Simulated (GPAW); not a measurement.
Write an ASE script for GPAW 26.7.0 that does the following.

```
Task                : relaxation of cell and atoms
Functional          : PBEsol
Dispersion          : D4
Potentials or basis : PAW data sets generated in the run's folder for this functional
Cutoff              : 800 eV
Basis               : pw
k mesh              : 8 × 8 × 8
Occupations         : fermi-dirac, width 0.05 eV
Spin                : no spin polarisation
Target pressure     : 2 GPa
Maxiter             : 150
Optimizer           : BFGS
Fmax                : 0.05 eV/Å
Max steps           : 60
Target pressure     : 2 GPa
Convergence         : density=1e-05 forces=0.0001
```

The structure of Li2S lies in Li2S.xyz:

```xyz
3
Lattice="0.0000000000 2.8445000000 2.8445000000 2.8445000000 0.0000000000 2.8445000000 2.8445000000 2.8445000000 0.0000000000" Properties=species:S:1:pos:R:3 pbc="T T T"
S      0.0000000000      0.0000000000      0.0000000000
Li     4.2667500000      4.2667500000      4.2667500000
Li     1.4222500000      1.4222500000      1.4222500000
```

One way to write it, as run:

run.py

```python
from ase.calculators.mixing import SumCalculator
from ase.filters import FrechetCellFilter
from ase.io import read, write
from ase.optimize import BFGS
from ase.units import GPa
from dftd4.ase import DFTD4
from gpaw import GPAW, PW, setup_paths

setup_paths.insert(0, '.')

atoms = read('Li2S.xyz')

calc = GPAW(mode=PW(800),
            xc='PBEsol',
            kpts={'size': (8, 8, 8), 'gamma': True},
            occupations={'name': 'fermi-dirac', 'width': 0.05},
            nbands=12,
            convergence={'density': 1e-05, 'forces': 0.0001},
            maxiter=150,
            txt='gpaw.txt')
atoms.calc = SumCalculator([calc, DFTD4(method='pbesol')])
opt = BFGS(FrechetCellFilter(atoms, scalar_pressure=2 * GPa), trajectory='relax.traj', logfile='-')
done = opt.run(fmax=0.05, steps=60)
calc.write('gs.gpw')
write('result.traj', atoms)
print('Converged:', done)
print('Cell:', atoms.cell.cellpar().round(4))
print('Volume:', round(atoms.get_volume(), 4))
print(atoms.get_scaled_positions().round(5))
```

Potentials or basis: PAW data sets generated in the run's folder for this functional, pw.

Command:

```console
$ gpaw-setup -f PBEsol Li S
$ OMP_NUM_THREADS=1 python run.py
```

It gave:

```yaml
Relaxed_volume: 14.21 Å³/atom
Relaxed_cell: a = 3.921 Å, b = 3.921 Å, c = 3.921 Å, α = 60.00°, β = 60.00°, γ = 60.00°
Space_group_after_relaxing_to_0.05_Å: Fm-3m (No. 225)
Energy_change_on_relaxing_the_enthalpy_is_what_falls: +3.0 meV/atom
Ionic_steps: 3
Pressure_after_relaxing: 2.2 GPa
Band_gap_on_the_k_mesh: 3.15 eV, indirect (least direct gap 4.51 eV)
Dispersion_energy_per_atom: -0.071 eV
```

Caveat: the real-space grid changes only in steps as the cell moves.

It took 94 s on 1 thread of Arm Neoverse V1, with other jobs on the host, peak memory 0.26 GiB.
